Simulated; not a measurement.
Geometry optimisation: input, command and trajectory.

```yaml
crystal:
  lattice:
    - [-2.0300538, 2.0300538, 4.9095942728]
    - [2.0300538, -2.0300538, 4.9095942728]
    - [2.0300538, 2.0300538, -4.9095942728]
  atoms:
    - { symbol: "Y", position: [0.0, 0.0, 0.0] }
    - { symbol: Si, position: [0.3840796187, 0.3840796187, 0.0] }
    - { symbol: Si, position: [0.6159203813, 0.6159203813, 0.0] }
    - { symbol: Pd, position: [0.75, 0.25, 0.5] }
    - { symbol: Pd, position: [0.25, 0.75, 0.5] }
basis:
  ecutwfc: 420
kpoints:
  mp_grid: { grid: [12, 12, 12] }
hamiltonian:
  xc: pbe
scf:
  occupations: { method: gaussian, width: 0.1 }
output:
  forces: true
  stress: true
  eigenvalues: true
relax:
  adjacent_minimum: "off"
  f_tol: 0.01
  max_steps: 30
  cell: { stress_tol: 0.1, fix: [volume] }
```

```bash
dft run input.yaml --threads 1 --pin off --max-ram 2560MiB --backend cpu --events-out ev --progress --plain --runs-dir out
```

Theory: DFT PBE, scalar-relativistic, plane waves, PAW.

The volume is held at 0.94 times that of the relaxed cell.

Of 4 frames 3 are shown, positions in Å and forces in eV/Å; the SCF threshold varies from step to step. Steps run on the plane waves of an earlier cell, with a Pulay correction in the pressure. The basis is chosen afresh for the last frame, the zero of the energies, and at times for earlier ones too; energy and pressure step there, also at an unchanged geometry.

```xyz
5
Lattice="-2.0301 2.0301 4.9096 2.0301 -2.0301 4.9096 2.0301 2.0301 -4.9096" Properties=species:S:1:pos:R:3:forces:R:3 pbc="T T T" step=1 free_energy_over_end_meV_per_atom=0.42 pressure_GPa=9.48
Y     0.0000    0.0000    0.0000    0.0000    0.0000    0.0000
Si    0.0000    0.0000    3.7713    0.0000    0.0000    0.1181
Si    0.0000    0.0000    6.0478    0.0000    0.0000   -0.1181
Pd    0.0000    2.0301    2.4548    0.0000    0.0000    0.0000
Pd    2.0301    0.0000    2.4548    0.0000    0.0000    0.0000
5
Lattice="-2.0262 2.0262 4.9283 2.0262 -2.0262 4.9283 2.0262 2.0262 -4.9283" Properties=species:S:1:pos:R:3:forces:R:3 pbc="T T T" step=2 free_energy_over_end_meV_per_atom=0.11 pressure_GPa=9.35
Y     0.0000    0.0000    0.0000    0.0000    0.0000    0.0000
Si    0.0000    0.0000    3.7914    0.0000    0.0000    0.0695
Si    0.0000    0.0000    6.0653    0.0000    0.0000   -0.0695
Pd    0.0000    2.0262    2.4642    0.0000    0.0000    0.0000
Pd    2.0262    0.0000    2.4642    0.0000    0.0000    0.0000
5
Lattice="-2.0227 2.0227 4.9453 2.0227 -2.0227 4.9453 2.0227 2.0227 -4.9453" Properties=species:S:1:pos:R:3:forces:R:3 pbc="T T T" step=4 free_energy_over_end_meV_per_atom=0.00 pressure_GPa=9.21
Y     0.0000    0.0000    0.0000    0.0000    0.0000    0.0000
Si    0.0000    0.0000    3.8106    0.0000    0.0000   -0.0047
Si    0.0000    0.0000    6.0799    0.0000    0.0000    0.0047
Pd    0.0000    2.0227    2.4726    0.0000    0.0000    0.0000
Pd    2.0227    0.0000    2.4726    0.0000    0.0000    0.0000
```

Time: 86 s on 1 thread of Arm Neoverse V2 (shared host), peak memory 0.62 GiB.